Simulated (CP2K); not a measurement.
NiS:

```
CELL_PARAMETERS angstrom
3.42500 0.00000 0.00000
-1.71250 2.96614 0.00000
0.00000 0.00000 5.34000
ATOMIC_POSITIONS crystal
Ni 0.00000 0.00000 0.50000
Ni 0.00000 0.00000 0.00000
S 0.66667 0.33333 0.75000
S 0.33333 0.66667 0.25000
```

Base run:

| Property | Result |
| --- | --- |
| Program | CP2K 2026.2 |
| Functional | LDA |
| Potentials or basis | GTH_POTENTIALS Ni GTH-PBE-q18; POTENTIAL_UZH S GTH-PBE-q6; TZVP-MOLOPT-SR-GTH, TZVP-MOLOPT-PBE-GTH basis |
| Density cutoff | 13606 eV |
| k mesh | 9 × 9 × 5 |
| Occupations | fermi-dirac, width 0.05 eV |
| Spin | collinear spin, ferromagnetic start |
| Starting moments | [1.0, 1.0, 0.0, 0.0] μB |

Its results: pressure -11.4 GPa.

Question: After a change of settings the same cell gave: pressure -1.2 GPa. Which change was it?
A. functional from LDA to PBEsol
B. functional from LDA to RPBE
C. functional from LDA to PBE
D. functional from LDA to rev-vdW-DF2

Answer: C.

PBE binds less tightly than LDA, so the same cell stands under more pressure.

Caveats: the basis of atomic orbitals isn't converged, which shifts pressures, moduli and gaps; the potentials were made for another functional, which shifts forces and pressure (some runs).

Run times: 6 timed runs behind this (inputs of 4 atoms) took 97 s to 2.2 min of wall time each (median 1.9 min), on one thread of Arm Neoverse V2. Of these: LDA single point, 97 s; PBEsol single point, 1.8 min; rev-vdW-DF2 single point, 1.9 min; PBE single point, 1.9 min; RPBE single point, 2.2 min. This isn't a like-for-like benchmark. The hosts were shared with other jobs, which can slow a run.
